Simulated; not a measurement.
## Zone-centre phonons of LiZn at 25 GPa: input and output

Level of theory: DFT PBEsol, scalar-relativistic, plane waves, PAW.

Launched with:
```bash
dft run input.yaml --threads 1 --pin off --max-ram 3072MiB --backend cpu --events-out ev --progress --plain --runs-dir out
```

Input (bare energies are in eV):
```yaml
crystal:
  lattice:
    - [0.0, 2.7577113703, 2.7577113703]
    - [2.7577113703, 0.0, 2.7577113703]
    - [2.7577113703, 2.7577113703, 0.0]
  atoms:
    - { symbol: Li, position: [0.5, 0.5, 0.5] }
    - { symbol: Li, position: [0.75, 0.75, 0.75] }
    - { symbol: Zn, position: [0.0, 0.0, 0.0] }
    - { symbol: Zn, position: [0.25, 0.25, 0.25] }
basis:
  ecutwfc: 420
kpoints:
  mp_grid: { grid: [14, 14, 14] }
hamiltonian:
  xc: pbesol
scf:
  occupations: { method: fermi_dirac, width: 0.15 }
output:
  eigenvalues: true
phonons:
  method: dfpt
  eigenvectors: true
```

Results section of the output:
```
--- Phonons (Γ-DFPT): 2 representative perturbations + reference, on 244 of 2744 k-points (Σ response iterations 6) ---
  k mesh reduced under 8 symmetry operations, with k and −k counted as one. Each operation leaves every solved displacement unchanged or reverses it
  ASR residual: 5.082e-5 → 0.000e0 eV/Å²; symmetrization residual: 9.595e-7 eV/Å²
  ASR residual per site (eV/Å²): 5.94e-6 5.94e-6 5.08e-5 5.08e-5
  Γ frequencies (cm⁻¹): 0.00 0.00 0.00 242.68 242.68 242.68 419.37 419.37 419.37 562.09 562.09 562.09
  non-analytic LO–TO correction: not included (Born effective charges unavailable; polar crystals: no LO–TO splitting at Γ)
```

It took 76 s on 1 thread of Arm Neoverse V1, with other jobs on the host, peak memory 0.99 GiB.

In a metal, frequencies and elastic constants depend on the k mesh and the smearing, soft modes and shear constants most. Other phases may be more stable at this pressure.